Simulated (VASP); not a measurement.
CuTe:

```
CELL_PARAMETERS angstrom
3.15500 0.00000 0.00000
0.00000 4.09200 0.00000
0.00000 0.00000 6.95600
ATOMIC_POSITIONS crystal
Cu 0.00000 0.50000 0.45270
Cu 0.50000 0.00000 0.54730
Te 0.00000 0.00000 0.22130
Te 0.50000 0.50000 0.77870
```

```yaml
Program: VASP 6.6.1
Task: relaxation of cell and atoms
Functional: PBEsol
Potentials_or_basis: VASP PAW PBE potentials, release 64 (Cu, Te)
Cutoff: 600 eV
k_mesh: 12 × 10 × 6
Occupations: methfessel-paxton, width 0.1 eV
Spin: no spin polarisation
```

At the start: pressure -2.6 GPa; volume 22.45 Å³/atom.

How do energy, volume and symmetry change on relaxing?

Over 23 steps the energy falls by 11.1 meV/atom and the volume is 22.17 Å³/atom (-1.3 %); space group Pmmn (No. 59, to 0.05 Å).

The path:
```csv
step,energy change (eV),largest force (eV/Å),pressure (GPa),volume (Å³)
1,0.0000,0.3054,-2.56,89.80
2,-0.0191,0.3014,1.53,85.22
3,-0.0298,0.1460,0.09,86.90
4,-0.0298,0.1460,0.12,86.84
5,-0.0343,0.1321,0.13,86.79
6,-0.0390,0.0966,0.11,86.65
7,-0.0409,0.0689,0.05,86.89
8,-0.0423,0.0849,-0.21,87.42
9,-0.0431,0.0350,0.25,87.28
10,-0.0431,0.0343,0.19,87.29
11,-0.0437,0.0229,0.08,87.55
12,-0.0440,0.0291,-0.04,87.88
13,-0.0441,0.0105,0.07,87.88
14,-0.0442,0.0043,0.15,87.88
15,-0.0442,0.0044,0.15,87.94
16,-0.0444,0.0046,0.09,88.12
17,-0.0446,0.0037,0.06,88.47
18,-0.0443,0.0060,-0.20,89.17
19,-0.0446,0.0044,0.04,88.65
20,-0.0445,0.0053,-0.03,88.96
21,-0.0445,0.0049,-0.07,88.81
22,-0.0446,0.0045,-0.10,88.72
23,-0.0446,0.0045,0.01,88.67
```

Final structure:
```
Cu Te
1.0
     3.16962    0.00000    0.00000
     0.00000    3.95661    0.00000
     0.00000    0.00000    7.07079
Cu Te
2 2
Direct
  0.00000 0.50000 0.46214
  0.50000 0.00000 0.53786
  0.00000 0.00000 0.22780
  0.50000 0.50000 0.77220
```

Caveat: the PAW data sets were made with another functional, which shifts forces and pressure a little; this functional lacks dispersion, which binds the layers, so the pressure and a relaxed spacing across them are unreliable.

Cost: the PBEsol cell relaxation behind this (4 atoms in its input) took 27 min of wall time on 2 MPI ranks of AMD EPYC 9R45 (Zen 5). The command was `mpirun -np 2 vasp_std > vasp.out`. The host was shared with other jobs, which can slow a run.
